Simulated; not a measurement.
Input, command and steps of a relaxation.

```yaml
crystal:
  lattice:
    - [1.9855, -6.856, 0.0]
    - [1.9855, 6.856, 0.0]
    - [0.0, 0.0, 8.824]
  atoms:
    - { symbol: Ag, position: [0.0, 0.0, 0.0] }
    - { symbol: Ag, position: [0.0, 0.0, 0.5] }
    - { symbol: Bi, position: [0.70848, 0.29152, 0.75] }
    - { symbol: Bi, position: [0.29152, 0.70848, 0.25] }
    - { symbol: S, position: [0.08097, 0.91903, 0.75] }
    - { symbol: S, position: [0.91903, 0.08097, 0.25] }
    - { symbol: Cl, position: [0.65622, 0.34378, 0.06215] }
    - { symbol: Cl, position: [0.34378, 0.65622, 0.56215] }
    - { symbol: Cl, position: [0.34378, 0.65622, 0.93785] }
    - { symbol: Cl, position: [0.65622, 0.34378, 0.43785] }
basis:
  ecutwfc: 420
kpoints:
  mp_grid: { grid: [4, 4, 2] }
hamiltonian:
  xc: pbe
scf:
  occupations: { method: gaussian, width: 0.1 }
  lower_state_search: "off"
output:
  forces: true
  stress: true
  eigenvalues: true
relax:
  adjacent_minimum: "off"
  f_tol: 0.04
  max_steps: 70
  cell: { stress_tol: 0.4 }
```

```bash
dft run input.yaml --threads 1 --pin off --max-ram 2560MiB --backend cpu --events-out ev --progress --plain --runs-dir out
```

All numbers below come from DFT PBE, scalar-relativistic, plane waves, PAW.

Of 6 frames 6 are shown, positions in Å and forces in eV/Å; the SCF threshold varies from step to step. Steps run on the plane waves of an earlier cell, with a Pulay correction in the pressure. The basis is chosen afresh for the last frame, the zero of the energies, and at times for earlier ones too; energy and pressure can step there, also at an unchanged geometry. Where two frames share a geometry here, they differ by under 2 meV/atom and 0.3 GPa.

```xyz
10
Lattice="1.9855 -6.8560 0.0000 1.9855 6.8560 0.0000 0.0000 0.0000 8.8240" Properties=species:S:1:pos:R:3:forces:R:3 pbc="T T T" step=1 free_energy_over_end_meV_per_atom=9.30 pressure_GPa=1.89
Ag    0.0000    0.0000    0.0000    0.0000    0.0000    0.0000
Ag    0.0000    0.0000    4.4120    0.0000    0.0000    0.0000
Bi    1.9855   -2.8587    6.6180    0.0000   -0.3870    0.0000
Bi    1.9855    2.8587    2.2060    0.0000    0.3870    0.0000
S     1.9855    5.7457    6.6180    0.0000    0.3495    0.0000
S     1.9855   -5.7457    2.2060    0.0000   -0.3495    0.0000
Cl    1.9855   -2.1421    0.5484    0.0000   -0.0302   -0.0071
Cl    1.9855    2.1421    4.9604    0.0000    0.0302   -0.0071
Cl    1.9855    2.1421    8.2756    0.0000    0.0302    0.0071
Cl    1.9855   -2.1421    3.8636    0.0000   -0.0302    0.0071
10
Lattice="2.0400 -6.9697 0.0000 2.0400 6.9697 0.0000 0.0000 0.0000 8.8459" Properties=species:S:1:pos:R:3:forces:R:3 pbc="T T T" step=2 free_energy_over_end_meV_per_atom=5.22 pressure_GPa=-0.92
Ag    0.0000    0.0000    0.0000    0.0000    0.0000    0.0000
Ag    0.0000    0.0000    4.4230    0.0000    0.0000    0.0000
Bi    2.0400   -2.9584    6.6344    0.0000    0.4305    0.0000
Bi    2.0400    2.9584    2.2115    0.0000   -0.4305    0.0000
S     2.0400    5.8512    6.6344    0.0000   -0.3649    0.0000
S     2.0400   -5.8512    2.2115    0.0000    0.3649    0.0000
Cl    2.0400   -2.1714    0.5316    0.0000   -0.1467   -0.0067
Cl    2.0400    2.1714    4.9545    0.0000    0.1467   -0.0067
Cl    2.0400    2.1714    8.3143    0.0000    0.1467    0.0067
Cl    2.0400   -2.1714    3.8914    0.0000   -0.1467    0.0067
10
Lattice="2.0477 -6.9737 0.0000 2.0477 6.9737 0.0000 0.0000 0.0000 8.8015" Properties=species:S:1:pos:R:3:forces:R:3 pbc="T T T" step=3 free_energy_over_end_meV_per_atom=1.02 pressure_GPa=-0.30
Ag    0.0000    0.0000    0.0000    0.0000    0.0000    0.0000
Ag    0.0000    0.0000    4.4007    0.0000    0.0000    0.0000
Bi    2.0477   -2.9149    6.6011    0.0000    0.0132    0.0000
Bi    2.0477    2.9149    2.2004    0.0000   -0.0132    0.0000
S     2.0477    5.8340    6.6011    0.0000    0.0266    0.0000
S     2.0477   -5.8340    2.2004    0.0000   -0.0266    0.0000
Cl    2.0477   -2.2163    0.5467    0.0000    0.0119   -0.0371
Cl    2.0477    2.2163    4.9475    0.0000   -0.0119   -0.0371
Cl    2.0477    2.2163    8.2547    0.0000   -0.0119    0.0371
Cl    2.0477   -2.2163    3.8540    0.0000    0.0119    0.0371
10
Lattice="2.0398 -7.0139 0.0000 2.0398 7.0139 0.0000 0.0000 0.0000 8.7489" Properties=species:S:1:pos:R:3:forces:R:3 pbc="T T T" step=4 free_energy_over_end_meV_per_atom=0.34 pressure_GPa=0.04
Ag    0.0000    0.0000    0.0000    0.0000    0.0000    0.0000
Ag    0.0000    0.0000    4.3745    0.0000    0.0000    0.0000
Bi    2.0398   -2.9308    6.5617    0.0000   -0.0087    0.0000
Bi    2.0398    2.9308    2.1872    0.0000    0.0087    0.0000
S     2.0398    5.8612    6.5617    0.0000    0.0487    0.0000
S     2.0398   -5.8612    2.1872    0.0000   -0.0487    0.0000
Cl    2.0398   -2.2277    0.5410    0.0000    0.0069    0.0002
Cl    2.0398    2.2277    4.9155    0.0000   -0.0069    0.0002
Cl    2.0398    2.2277    8.2079    0.0000   -0.0069   -0.0002
Cl    2.0398   -2.2277    3.8334    0.0000    0.0069   -0.0002
10
Lattice="2.0393 -7.0550 0.0000 2.0393 7.0550 0.0000 0.0000 0.0000 8.7167" Properties=species:S:1:pos:R:3:forces:R:3 pbc="T T T" step=5 free_energy_over_end_meV_per_atom=0.14 pressure_GPa=0.07
Ag    0.0000    0.0000    0.0000    0.0000    0.0000    0.0000
Ag    0.0000    0.0000    4.3583    0.0000    0.0000    0.0000
Bi    2.0393   -2.9391    6.5375    0.0000   -0.0071    0.0000
Bi    2.0393    2.9391    2.1792    0.0000    0.0071    0.0000
S     2.0393    5.8985    6.5375    0.0000    0.0215    0.0000
S     2.0393   -5.8985    2.1792    0.0000   -0.0215    0.0000
Cl    2.0393   -2.2423    0.5411    0.0000   -0.0017    0.0030
Cl    2.0393    2.2423    4.8995    0.0000    0.0017    0.0030
Cl    2.0393    2.2423    8.1756    0.0000    0.0017   -0.0030
Cl    2.0393   -2.2423    3.8172    0.0000   -0.0017   -0.0030
10
Lattice="2.0393 -7.0550 0.0000 2.0393 7.0550 0.0000 0.0000 0.0000 8.7167" Properties=species:S:1:pos:R:3:forces:R:3 pbc="T T T" step=6 free_energy_over_end_meV_per_atom=0.00 pressure_GPa=0.07
Ag    0.0000    0.0000    0.0000    0.0000    0.0000    0.0000
Ag    0.0000    0.0000    4.3583    0.0000    0.0000    0.0000
Bi    2.0393   -2.9391    6.5375    0.0000   -0.0070    0.0000
Bi    2.0393    2.9391    2.1792    0.0000    0.0070    0.0000
S     2.0393    5.8985    6.5375    0.0000    0.0214    0.0000
S     2.0393   -5.8985    2.1792    0.0000   -0.0214    0.0000
Cl    2.0393   -2.2423    0.5411    0.0000   -0.0018    0.0030
Cl    2.0393    2.2423    4.8995    0.0000    0.0018    0.0030
Cl    2.0393    2.2423    8.1756    0.0000    0.0018   -0.0030
Cl    2.0393   -2.2423    3.8172    0.0000   -0.0018   -0.0030
```

It took 79 s on 1 thread of Arm Neoverse V2, with other jobs on the host, peak memory 0.61 GiB.

The k mesh is coarse. Spin–orbit coupling is left out, which can shift energies with elements as heavy as these.